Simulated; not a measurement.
**Ga2AsP: a line through an energy map**

How does the energy of Ga2AsP (R3m, No. 160; 4 atoms in the cell) vary with amplitude of mode 7 (240 cm⁻¹), at equal normal strain along x and y = −4 %?

Computed with an electronic-structure code (DFT PBE, scalar-relativistic, plane waves, PAW, unless a step's input says otherwise).

2 further runs of the same task are left out: 2 set aside as unsound or not needed.

## 1. The structure to begin with

Symmetry: R3m, No. 160, trigonal system. The conventional cell has a = 3.977 Å, b = 3.977 Å, c = 19.494 Å, α = 90.00°, β = 90.00°, γ = 120.00°. Ga (site symmetry 3m) has 3 P at 2.42 Å and 1 As at 2.48 Å as nearest neighbours. Ga (site symmetry 3m) has 1 P at 2.39 Å and 3 As at 2.45 Å as nearest neighbours. Around P (site symmetry 3m) lie 4 Ga at 2.39 to 2.42 Å. As (site symmetry 3m) has 4 Ga at 2.45 to 2.48 Å as nearest neighbours.

As a file:

```
Ga P As
1.0
     1.98836    1.14798    6.49801
    -1.98836    1.14798    6.49801
     0.00000   -2.29597    6.49801
Ga P As
2 1 1
Direct
  0.99746 0.99746 0.99746
  0.50263 0.50263 0.50263
  0.62505 0.62505 0.62505
  0.12486 0.12486 0.12486
```

It goes back to an entry of the Materials Project, which need not be the stable form.

It is the result of an earlier relaxation at this level (volume 22.25 Å³/atom; gap on the mesh: 0.73 eV).

## 2. What is varied

The energy is mapped over a normal mode and a strain (zone-centre modes of the cell shown).

- amplitude of mode 7 (240 cm⁻¹), largest displacement in the unstrained cell: 5 values from −0.111 to 0.111 Å
- equal normal strain along x and y: 5 values from −4 to 4 %

Nothing else is relaxed (the pattern is fixed in fractional coordinates). Energies count from the relaxed high-symmetry cell. Points are written as (first, second).

The modes come from a phonon run on the reference cell, made beforehand.

Displacement patterns for an amplitude of 1 (Å):

| atom | x1 | y1 | z1 |
| --- | --- | --- | --- |
| Ga1 | 0.000 | 0.000 | -0.658 |
| Ga2 | 0.000 | 0.000 | -0.246 |
| P3 | 0.000 | 0.000 | -0.384 |
| As4 | 0.000 | 0.000 | 1.000 |

## 3. The run at (−0.111 Å, −4 %)

File input.yaml:

```yaml
crystal:
  lattice:
    - [1.9088298968, 1.1020634547, 6.4980099556]
    - [-1.9088298968, 1.1020634547, 6.4980099556]
    - [0.0, -2.2041269095, 6.4980099556]
  atoms:
    - { symbol: Ga, position: [1.0012090912, 1.0012090912, 1.0012090912] }
    - { symbol: Ga, position: [0.5040303294, 0.5040303294, 0.5040303294] }
    - { symbol: P, position: [0.6272365185, 0.6272365185, 0.6272365185] }
    - { symbol: As, position: [0.1191626026, 0.1191626026, 0.1191626026] }
basis:
  ecutwfc: 420
kpoints:
  mp_grid: { grid: [9, 9, 9] }
hamiltonian:
  xc: pbe
  pseudopotentials: { kind: paw, paw: { folder: soft_1 } }
scf:
  occupations: { method: gaussian, width: 0.05 }
output:
  forces: true
  stress: true
  eigenvalues: true
```

Started as:

```console
dft run input.yaml --threads 1 --pin off --max-ram 2048MiB --backend cpu --events-out ev --progress --plain --runs-dir out
```

Standard output, cut to the lines that bear on the results:

```text
Warning: RAYON_NUM_THREADS=1 ignored (pool sized by the plan → 1); use --threads N
[...]
Pseudopotentials: kind: paw
Pseudopotential: Ga, paw, valence charge 13, recommended cutoff 420 eV (normal), <dir>
Pseudopotential: P, paw, valence charge 5, recommended cutoff 420 eV (normal), <dir>
Pseudopotential: As, paw, valence charge 15, recommended cutoff 420 eV (normal), <dir>
Functional definition: PBE
[...]
Crystal: 4 atoms, lattice volume = 82.017 Å³
Basis set: ecut = 420 eV, 1617 PW (Γ), FFT grids on a1−a3, a2−a3, a3, exchange–correlation on 54×54×96 points (8 copies of the dense FFT grid, shifted against one another)
Bands: 28, of which v1, the nominal top of the filled ones, is band 23 counted from 1 (22 counted from 0)
Symmetry: 6 space group operations
Space group: R3m (ITA 160), of the structure as read, at distance tolerance 4.3e-5 Å
k-points: 85 of 729 (time reversal used)
[...]
SCF iter   1: F=—  HF=-13179.353327 eV  |F-HF|=—  |Δ(HF+E_count)|=         —  Δρ=4.72e-2  dr2=1.28e0  ethr=3.10e-3  ⟨swp⟩=7.0  Hψ=11472  notcnv=0
[...]
SCF iter   9: F=-13179.094573 eV  HF=-13179.094573 eV  |F-HF|=3.57e-8  |Δ(HF+E_count)|=   1.67e-6  Δρ=7.81e-6  dr2=4.96e-8  ethr=2.17e-10  ⟨swp⟩=7.7  Hψ=11901  notcnv=0
[...]
SCF converged after 9 iterations
Free energy (F): -13179.094573 eV
[...]
E sigma→0 (E₀):  -13179.094573 eV
Fermi energy:    8.877331 eV
[...]
--- Forces (eV/Å), atoms counted from 1 ---
  atom   1  Ga     0.00000000     0.00000000    -1.19943533
  atom   2  Ga     0.00000000     0.00000000    -0.06083727
  atom   3  P      0.00000000     0.00000000    -0.64297911
  atom   4  As     0.00000000    -0.00000000     1.90324251
[...]
--- Stress (GPa, compression-positive) ---
        7.407249       0.000000      -0.000000
        0.000000       7.407249       0.000000
        0.000000       0.000000       5.717385
  P = ⅓ Tr σ = 6.8440 GPa (68.440 kbar)
--- Band table (eV; the first three rows and the last of 85) ---
  k-point 0: bands = ["-26.8705", "-26.8537", "-26.8537", "-26.8321", "-26.8321", "-6.8723", "-6.7598", "-6.7598", "-6.6795", "-6.6795", "-6.5508", "-6.5185", "-6.5185", "-6.4425", "-6.4425", "-4.8476", "-2.8689", "0.9576", "7.0012", "7.0012", "7.6544", "8.4562", "8.4562", "9.4609", [...]
[...]
```

Wall time 12 s (1 thread of Intel Xeon Platinum 8488C (Sapphire Rapids), shared host); peak memory 0.5 GiB.

Energy on the map's scale: 299 meV.

## 4. Point (−0.056 Å, −4 %)

File input.yaml:

```yaml
crystal:
  lattice:
    - [1.9088298968, 1.1020634547, 6.4980099556]
    - [-1.9088298968, 1.1020634547, 6.4980099556]
    - [0.0, -2.2041269095, 6.4980099556]
  atoms:
    - { symbol: Ga, position: [0.9993350853, 0.9993350853, 0.9993350853] }
    - { symbol: Ga, position: [0.5033302319, 0.5033302319, 0.5033302319] }
    - { symbol: P, position: [0.6261443205, 0.6261443205, 0.6261443205] }
    - { symbol: As, position: [0.1220096281, 0.1220096281, 0.1220096281] }
basis:
  ecutwfc: 420
kpoints:
  mp_grid: { grid: [9, 9, 9] }
hamiltonian:
  xc: pbe
  pseudopotentials: { kind: paw, paw: { folder: soft_1 } }
scf:
  occupations: { method: gaussian, width: 0.05 }
output:
  forces: true
  stress: true
  eigenvalues: true
```

Started as:

```console
dft run input.yaml --threads 1 --pin off --max-ram 2048MiB --backend cpu --events-out ev --progress --plain --runs-dir out
```

Standard output, cut to the lines that bear on the results:

```text
Warning: RAYON_NUM_THREADS=1 ignored (pool sized by the plan → 1); use --threads N
[...]
[... 5 set-up lines as earlier in the session ...]
[...]
Crystal: 4 atoms, lattice volume = 82.017 Å³
Basis set: ecut = 420 eV, 1617 PW (Γ), FFT grids on a1−a3, a2−a3, a3, exchange–correlation on 54×54×96 points (8 copies of the dense FFT grid, shifted against one another)
Bands: 28, of which v1, the nominal top of the filled ones, is band 23 counted from 1 (22 counted from 0)
[... 2 set-up lines as earlier in the session ...]
k-points: 85 of 729 (time reversal used)
[...]
SCF iter   1: F=—  HF=-13179.465824 eV  |F-HF|=—  |Δ(HF+E_count)|=         —  Δρ=4.73e-2  dr2=1.31e0  ethr=3.10e-3  ⟨swp⟩=7.0  Hψ=11383  notcnv=0
[...]
SCF iter   9: F=-13179.199614 eV  HF=-13179.199614 eV  |F-HF|=6.58e-8  |Δ(HF+E_count)|=   1.80e-6  Δρ=6.92e-6  dr2=3.89e-8  ethr=2.17e-10  ⟨swp⟩=7.8  Hψ=12070  notcnv=0
[...]
SCF converged after 9 iterations
Free energy (F): -13179.199614 eV
[...]
E sigma→0 (E₀):  -13179.199614 eV
Fermi energy:    8.885342 eV
[...]
--- Forces (eV/Å), atoms counted from 1 ---
  atom   1  Ga     0.00000000     0.00000000    -0.29960252
  atom   2  Ga     0.00000000    -0.00000000     0.20596175
  atom   3  P      0.00000000     0.00000000    -0.48900997
  atom   4  As     0.00000000    -0.00000000     0.58264844
[...]
--- Stress (GPa, compression-positive) ---
        8.389369       0.000000       0.000000
        0.000000       8.389369       0.000000
        0.000000       0.000000       3.338523
  P = ⅓ Tr σ = 6.7058 GPa (67.058 kbar)
--- Band table (eV; the first three rows and the last of 85) ---
[... band rows left out ...]
[...]
```

Wall time 11 s (1 thread of Intel Xeon Platinum 8488C (Sapphire Rapids), shared host); peak memory 0.49 GiB.

Energy on the map's scale: 194 meV.

## 5. The run at (0.000 Å, −4 %)

File input.yaml:

```yaml
crystal:
  lattice:
    - [1.9088298968, 1.1020634547, 6.4980099556]
    - [-1.9088298968, 1.1020634547, 6.4980099556]
    - [0.0, -2.2041269095, 6.4980099556]
  atoms:
    - { symbol: Ga, position: [0.9974610795, 0.9974610795, 0.9974610795] }
    - { symbol: Ga, position: [0.5026301343, 0.5026301343, 0.5026301343] }
    - { symbol: P, position: [0.6250521226, 0.6250521226, 0.6250521226] }
    - { symbol: As, position: [0.1248566536, 0.1248566536, 0.1248566536] }
basis:
  ecutwfc: 420
kpoints:
  mp_grid: { grid: [9, 9, 9] }
hamiltonian:
  xc: pbe
  pseudopotentials: { kind: paw, paw: { folder: soft_1 } }
scf:
  occupations: { method: gaussian, width: 0.05 }
output:
  forces: true
  stress: true
  eigenvalues: true
```

Started as:

```console
dft run input.yaml --threads 1 --pin off --max-ram 2048MiB --backend cpu --events-out ev --progress --plain --runs-dir out
```

Standard output, cut to the lines that bear on the results:

```text
Warning: RAYON_NUM_THREADS=1 ignored (pool sized by the plan → 1); use --threads N
[...]
[... 5 set-up lines as earlier in the session ...]
[...]
Crystal: 4 atoms, lattice volume = 82.017 Å³
Basis set: ecut = 420 eV, 1617 PW (Γ), FFT grids on a1−a3, a2−a3, a3, exchange–correlation on 54×54×96 points (8 copies of the dense FFT grid, shifted against one another)
Bands: 28, of which v1, the nominal top of the filled ones, is band 23 counted from 1 (22 counted from 0)
[... 2 set-up lines as earlier in the session ...]
k-points: 85 of 729 (time reversal used)
[...]
SCF iter   1: F=—  HF=-13179.477643 eV  |F-HF|=—  |Δ(HF+E_count)|=         —  Δρ=4.74e-2  dr2=1.34e0  ethr=3.10e-3  ⟨swp⟩=7.0  Hψ=11439  notcnv=0
[...]
SCF iter   9: F=-13179.204644 eV  HF=-13179.204644 eV  |F-HF|=4.66e-8  |Δ(HF+E_count)|=   1.81e-6  Δρ=6.17e-6  dr2=3.66e-8  ethr=2.17e-10  ⟨swp⟩=7.6  Hψ=11668  notcnv=0
[...]
SCF converged after 9 iterations
Free energy (F): -13179.204644 eV
[...]
E sigma→0 (E₀):  -13179.204644 eV
Fermi energy:    8.835990 eV
[...]
--- Forces (eV/Å), atoms counted from 1 ---
  atom   1  Ga     0.00000000    -0.00000000     0.33686995
  atom   2  Ga     0.00000000    -0.00000000     0.45541048
  atom   3  P     -0.00000000     0.00000000    -0.32953491
  atom   4  As     0.00000000     0.00000000    -0.46274554
[...]
--- Stress (GPa, compression-positive) ---
        9.463457       0.000000       0.000000
        0.000000       9.463457       0.000000
        0.000000       0.000000       1.949032
  P = ⅓ Tr σ = 6.9586 GPa (69.586 kbar)
--- Band table (eV; the first three rows and the last of 85) ---
[... band rows left out ...]
[...]
```

Wall time 11 s (1 thread of Intel Xeon Platinum 8488C (Sapphire Rapids), shared host); peak memory 0.49 GiB.

Energy on the map's scale: 189 meV.

## 6. Point (0.056 Å, −4 %)

File input.yaml:

```yaml
crystal:
  lattice:
    - [1.9088298968, 1.1020634547, 6.4980099556]
    - [-1.9088298968, 1.1020634547, 6.4980099556]
    - [0.0, -2.2041269095, 6.4980099556]
  atoms:
    - { symbol: Ga, position: [0.9955870737, 0.9955870737, 0.9955870737] }
    - { symbol: Ga, position: [0.5019300367, 0.5019300367, 0.5019300367] }
    - { symbol: P, position: [0.6239599247, 0.6239599247, 0.6239599247] }
    - { symbol: As, position: [0.1277036791, 0.1277036791, 0.1277036791] }
basis:
  ecutwfc: 420
kpoints:
  mp_grid: { grid: [9, 9, 9] }
hamiltonian:
  xc: pbe
  pseudopotentials: { kind: paw, paw: { folder: soft_1 } }
scf:
  occupations: { method: gaussian, width: 0.05 }
output:
  forces: true
  stress: true
  eigenvalues: true
```

Started as:

```console
dft run input.yaml --threads 1 --pin off --max-ram 2048MiB --backend cpu --events-out ev --progress --plain --runs-dir out
```

Standard output, cut to the lines that bear on the results:

```text
Warning: RAYON_NUM_THREADS=1 ignored (pool sized by the plan → 1); use --threads N
[...]
[... 5 set-up lines as earlier in the session ...]
[...]
Crystal: 4 atoms, lattice volume = 82.017 Å³
Basis set: ecut = 420 eV, 1617 PW (Γ), FFT grids on a1−a3, a2−a3, a3, exchange–correlation on 54×54×96 points (8 copies of the dense FFT grid, shifted against one another)
Bands: 28, of which v1, the nominal top of the filled ones, is band 23 counted from 1 (22 counted from 0)
[... 2 set-up lines as earlier in the session ...]
k-points: 85 of 729 (time reversal used)
[...]
SCF iter   1: F=—  HF=-13179.410686 eV  |F-HF|=—  |Δ(HF+E_count)|=         —  Δρ=4.74e-2  dr2=1.36e0  ethr=3.10e-3  ⟨swp⟩=7.0  Hψ=11514  notcnv=0
[...]
SCF iter   9: F=-13179.131650 eV  HF=-13179.131650 eV  |F-HF|=3.83e-8  |Δ(HF+E_count)|=   1.81e-6  Δρ=7.86e-6  dr2=5.54e-8  ethr=2.17e-10  ⟨swp⟩=7.6  Hψ=11326  notcnv=0
[...]
SCF converged after 9 iterations
Free energy (F): -13179.131650 eV
[...]
E sigma→0 (E₀):  -13179.131650 eV
Fermi energy:    8.760161 eV
[...]
--- Forces (eV/Å), atoms counted from 1 ---
  atom   1  Ga     0.00000000    -0.00000000     0.78150380
  atom   2  Ga     0.00000000    -0.00000000     0.67295666
  atom   3  P      0.00000000     0.00000000    -0.16292174
  atom   4  As     0.00000000     0.00000000    -1.29153097
[...]
--- Stress (GPa, compression-positive) ---
       10.613691       0.000000       0.000000
        0.000000      10.613691       0.000000
        0.000000       0.000000       1.296918
  P = ⅓ Tr σ = 7.5081 GPa (75.081 kbar)
--- Band table (eV; the first three rows and the last of 85) ---
[... band rows left out ...]
[...]
```

Run time: 9.2 s. Hardware: 1 thread of Intel Xeon Platinum 8488C (Sapphire Rapids), shared host; peak memory 0.5 GiB.

Energy on the map's scale: 262 meV.

## 7. Point (0.111 Å, −4 %)

File input.yaml:

```yaml
crystal:
  lattice:
    - [1.9088298968, 1.1020634547, 6.4980099556]
    - [-1.9088298968, 1.1020634547, 6.4980099556]
    - [0.0, -2.2041269095, 6.4980099556]
  atoms:
    - { symbol: Ga, position: [0.9937130678, 0.9937130678, 0.9937130678] }
    - { symbol: Ga, position: [0.5012299392, 0.5012299392, 0.5012299392] }
    - { symbol: P, position: [0.6228677267, 0.6228677267, 0.6228677267] }
    - { symbol: As, position: [0.1305507046, 0.1305507046, 0.1305507046] }
basis:
  ecutwfc: 420
kpoints:
  mp_grid: { grid: [9, 9, 9] }
hamiltonian:
  xc: pbe
  pseudopotentials: { kind: paw, paw: { folder: soft_1 } }
scf:
  occupations: { method: gaussian, width: 0.05 }
output:
  forces: true
  stress: true
  eigenvalues: true
```

Started as:

```console
dft run input.yaml --threads 1 --pin off --max-ram 2048MiB --backend cpu --events-out ev --progress --plain --runs-dir out
```

Standard output, cut to the lines that bear on the results:

```text
Warning: RAYON_NUM_THREADS=1 ignored (pool sized by the plan → 1); use --threads N
[...]
[... 5 set-up lines as earlier in the session ...]
[...]
Crystal: 4 atoms, lattice volume = 82.017 Å³
Basis set: ecut = 420 eV, 1617 PW (Γ), FFT grids on a1−a3, a2−a3, a3, exchange–correlation on 54×54×96 points (8 copies of the dense FFT grid, shifted against one another)
Bands: 28, of which v1, the nominal top of the filled ones, is band 23 counted from 1 (22 counted from 0)
[... 2 set-up lines as earlier in the session ...]
k-points: 85 of 729 (time reversal used)
[...]
SCF iter   1: F=—  HF=-13179.282025 eV  |F-HF|=—  |Δ(HF+E_count)|=         —  Δρ=4.73e-2  dr2=1.37e0  ethr=3.10e-3  ⟨swp⟩=7.1  Hψ=11870  notcnv=0
[...]
SCF iter   9: F=-13178.997876 eV  HF=-13178.997876 eV  |F-HF|=3.69e-9  |Δ(HF+E_count)|=   1.79e-6  Δρ=6.53e-6  dr2=5.17e-8  ethr=2.17e-10  ⟨swp⟩=7.7  Hψ=11195  notcnv=0
[...]
SCF converged after 9 iterations
Free energy (F): -13178.997876 eV
[...]
E sigma→0 (E₀):  -13178.997876 eV
Fermi energy:    8.734494 eV
[...]
--- Forces (eV/Å), atoms counted from 1 ---
  atom   1  Ga     0.00000000    -0.00000000     1.08608217
  atom   2  Ga     0.00000000    -0.00000000     0.84479802
  atom   3  P      0.00000000    -0.00000000     0.01181342
  atom   4  As    -0.00000000     0.00000000    -1.94269840
[...]
--- Stress (GPa, compression-positive) ---
       11.822267      -0.000000       0.000000
        0.000000      11.822267       0.000000
        0.000000       0.000000       1.189889
  P = ⅓ Tr σ = 8.2781 GPa (82.781 kbar)
--- Band table (eV; the first three rows and the last of 85) ---
[... band rows left out ...]
[...]
```

It took 11 s on 1 thread of Intel Xeon Platinum 8488C (Sapphire Rapids), shared host; peak memory 0.47 GiB.

On the map this point reads 396 meV.

## 8. Results

```
amplitude of mode 7 (240 cm⁻¹), largest displacement in the unstrained cell (Å)  step  energy (meV)  slope (meV per Å)  pressure (GPa)  band gap on the k-mesh (eV)  largest force on an atom (eV/Å)
                                                                         −0.111     3           299              −2954            6.84                         0.85                             1.90
                                                                         −0.056     4           194               −917            6.71                         1.04                             0.58
                                                                          0.000     5           189                670            6.96                         1.13                             0.46
                                                                          0.056     6           262               1909            7.51                         1.18                             1.29
                                                                          0.111     7           396               2870            8.28                         1.09                             1.94
```

Energies count from the relaxed high-symmetry cell. Slopes come from the forces (and the stress, where the cell changes), not from differences of energies.

**Reading.** Along the line the energy is lowest at 0.000 Å, 189 meV from the zero. A fit to energies and slopes at the lowest point and its two neighbours puts the minimum at −0.0253 Å, with a curvature of about 28000 meV per Å². The highest point computed, at 0.111 Å, lies 207 meV above the lowest. This is one cut through a surface in two coordinates; the map's lowest point lies off it.

These are semilocal Kohn-Sham gaps, which aren't the measured quantity. Such gaps usually fall short of the measured ones.
